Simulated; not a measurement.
# KCrO₂ (R-3m): the volume from the results

The reference geometry is a structure as deposited in COD; nothing is relaxed.

Settings: PBE, 13×13×13 k mesh, Fermi–Dirac smearing of 0.05 eV. PAW means the program on its default frozen-core files. Site moments are integrated in spheres about the atoms.

The input and its command:

```yaml
crystal:
  lattice:
    - [1.522125, 0.8787992785, 5.9640666667]
    - [-1.522125, 0.8787992785, 5.9640666667]
    - [0.0, -1.757598557, 5.9640666667]
  atoms:
    - { symbol: K, position: [0.0, 0.0, 0.0] }
    - { symbol: Cr, position: [0.5, 0.5, 0.5], spin: 3.0 }
    - { symbol: O, position: [0.2241, 0.2241, 0.2241] }
    - { symbol: O, position: [0.7759, 0.7759, 0.7759] }
magnetization:
  spin_polarized: true
kpoints:
  mp_grid: { grid: [13, 13, 13] }
scf:
  occupations: { method: fermi_dirac, width: 0.05 }
hamiltonian:
  xc: pbe
  pseudopotentials: { kind: paw }
output:
  forces: true
  stress: true
  eigenvalues: true
  populations: true
```

Command: `dft run input.yaml --threads 2 --pin off --max-ram 6144MiB --backend cpu --events-out ev --progress --plain --runs-dir out`

The cell is scaled evenly, and every run starts from the same moments. Some of the runs:

| V/V₀ | cell moment (μB) | largest site moment (μB) | F − F(V₀) (meV/atom) | pressure (GPa) |
| --- | --- | --- | --- | --- |
| 0.72 | 2.89 | 2.08 | 847 | 101.2 |
| 1 | 3.00 | 2.44 | 0 | 3.7 |
| 1.1 | 3.00 | 2.53 | 19 | -7.7 |

Task: Another run of the series gave cell moment (μB) = 3.00, largest site moment (μB) = 2.40, F − F(V₀) (meV/atom) = 29, pressure (GPa) = 12.2. At which V/V₀ was it made?
A. 0.85
B. 0.95
C. 0.8
D. 0.9
E. 1.18
F. 1.05

Result: B. V/V₀ = 0.95.

Task: Another run of the series gave cell moment (μB) = 3.00, largest site moment (μB) = 2.23, F − F(V₀) (meV/atom) = 383, pressure (GPa) = 57.2. At which V/V₀ was it made?
A. 1.05
B. 0.85
C. 1.18
D. 0.9
E. 0.95
F. 0.8

Result: F. V/V₀ = 0.8.

The whole series:

```
V/V₀  cell moment (μB)  largest site moment (μB)  F − F(V₀) (meV/atom)  pressure (GPa)
0.72              2.89                      2.08                   847           101.2
 0.8              3.00                      2.23                   383            57.2
0.85              3.00                      2.29                   207            37.9
 0.9              3.00                      2.35                    94            23.3
0.95              3.00                      2.40                    29            12.2
   1              3.00                      2.44                     0             3.7
1.05              3.00                      2.49                    -1            -2.8
 1.1              3.00                      2.53                    19            -7.7
1.18              3.00                      2.60                    82           -13.2
```

Under strong compression frozen cores are worth checking against an all-electron run. These are results for the start and cell typed. The real compound can order otherwise, in a larger cell, or not at all, since semilocal functionals without spin fluctuations often overstate magnetism; near a collapse of the moment, mesh and smearing move it by tens of per cent.

Run times: 9 timed runs behind this (inputs of 4 atoms) took 28 to 31 s of wall time each (median 30 s), on 2 threads of Arm Neoverse V1. The hosts were shared, and the program was a development build.
